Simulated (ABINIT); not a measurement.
HfS2:

```
Hf S
1.0
     3.63966    0.00000    0.00000
    -1.81983    3.15204    0.00000
     0.00000    0.00000    6.05556
Hf S
1 2
Direct
  0.00000 0.00000 0.00000
  0.33333 0.66667 0.23605
  0.66667 0.33333 0.76395
```

The cell is a database's computed one.

Base run:

```yaml
Program: ABINIT 10.8.3 (patched build)
Functional: RPBE
Potentials_or_basis: JTH PAW PBE v2.0
Cutoff: 544 eV
k_mesh: 8 × 8 × 5
Occupations: fermi-dirac, width 0.05 eV
Spin: no spin polarisation
```

Its results: band gap on the k mesh 1.29 eV, indirect (least direct gap 2.00 eV); pressure 3.8 GPa; largest force 0.265 eV/Å.

Q: After a change of settings the same cell gave: band gap on the k mesh 1.35 eV, indirect (least direct gap 2.06 eV); pressure 2.1 GPa; largest force 0.142 eV/Å. Which change was it?
A. functional from RPBE to PBEsol; k mesh from 8 × 8 × 5 to 5 × 5 × 3
B. functional from RPBE to LDA-Teter; potentials or basis from JTH PAW PBE v2.0 to JTH PAW LDA v2.0
C. functional from RPBE to LDA; potentials or basis from JTH PAW PBE v2.0 to JTH PAW LDA v2.0
D. functional from RPBE to OLYP

A: D.

Caveats: the PAW data sets were made with another functional, which shifts forces and pressure a little; spin-orbit coupling is left out, which moves the levels of the heavy elements; this functional lacks dispersion, which binds the layers, so the pressure and a relaxed spacing across them are unreliable.

Runs at the PBE level aren't shown here.

Cost: 11 timed runs behind this (inputs of 3 atoms) took 26 s to 2.2 min of wall time each (median 1.7 min), on one thread of Arm Neoverse V1 or Arm Neoverse V2. Of these: PBEsol single point (2 runs), 26 to 76 s each; RPBE band structure, 94 s; LDA-Teter band structure, 1.7 min; OLYP band structure, 2 min; LDA band structure, 2.2 min. The times give a sense of scale, and aren't a controlled comparison. The hosts were shared with other jobs, which can slow a run.
